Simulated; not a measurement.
MgNi3C:

```xyz
5
Lattice="3.8089 0.0000 0.0000 0.0000 3.8089 0.0000 0.0000 0.0000 3.8089" Properties=species:S:1:pos:R:3 pbc="T T T"
Ni    1.9044    1.9044    0.0000
Ni    1.9044    0.0000    1.9044
Ni    0.0000    1.9044    1.9044
Mg    0.0000    0.0000    0.0000
C     1.9044    1.9044    1.9044
```

```yaml
Program: an electronic-structure code
Task: relaxation of cell and atoms
Functional: BLYP
Potentials_or_basis: built-in PAW
Cutoff: "420 eV (not typed: the program's choice for these potentials)"
k_mesh: 7 × 7 × 7
Occupations: fermi-dirac, width 0.05 eV
Spin: collinear spin, ferromagnetic start
Starting_moments: "[1.0, 1.0, 1.0, 0.0, 0.0] μB"
```

At the start: volume 11.05 Å³/atom.

Task: How do energy, volume and symmetry change on relaxing?

Result: It ends after 7 steps and the volume is 11.57 Å³/atom (+4.7 %); space group Pm-3m (No. 221, to 0.05 Å); moment 0.00 μB per cell.

Step by step:
| step | energy change (eV) | largest force (eV/Å) | volume (Å³) |
| --- | --- | --- | --- |
| 1 | 0.0000 | 0.0000 | 55.26 |
| 2 | -0.0438 | 0.0000 | 56.51 |
| 3 | -0.0574 | 0.0000 | 57.72 |
| 4 | -0.0574 | 0.0000 | 57.81 |
| 5 | -0.0606 | 0.0000 | 57.81 |
| 6 | -0.0606 | 0.0000 | 57.84 |
| 7 | -0.0607 | 0.0000 | 57.84 |

Final structure:
```yaml
crystal:
  lattice:
    - [3.86725, 0.00000, 0.00000]
    - [0.00000, 3.86725, 0.00000]
    - [0.00000, 0.00000, 3.86725]
  atoms:
    - { symbol: Ni, position: [0.50000, 0.50000, 0.00000] }
    - { symbol: Ni, position: [0.50000, 0.00000, 0.50000] }
    - { symbol: Ni, position: [0.00000, 0.50000, 0.50000] }
    - { symbol: Mg, position: [0.00000, 0.00000, 0.00000] }
    - { symbol: C, position: [0.50000, 0.50000, 0.50000] }
```

Caveat: the plane-wave basis is chosen anew once the cell has moved, so the energies of steps on either side of that aren't comparable; the PAW data sets come from PBE, with cores solved anew for the run's functional, which leaves a small shift of forces and pressure; the starting moments weren't kept.

Timing: the BLYP cell relaxation behind this (5 atoms in its input) took 11 s on 2 threads of AMD EPYC 9R45 (Zen 5), with a peak memory of 0.48 GiB. The command was `dft run input.yaml --threads 2 --pin off --max-ram 5632MiB --backend cpu --events-out ev --progress --plain --runs-dir out`. The host was shared, and the program was a development build.
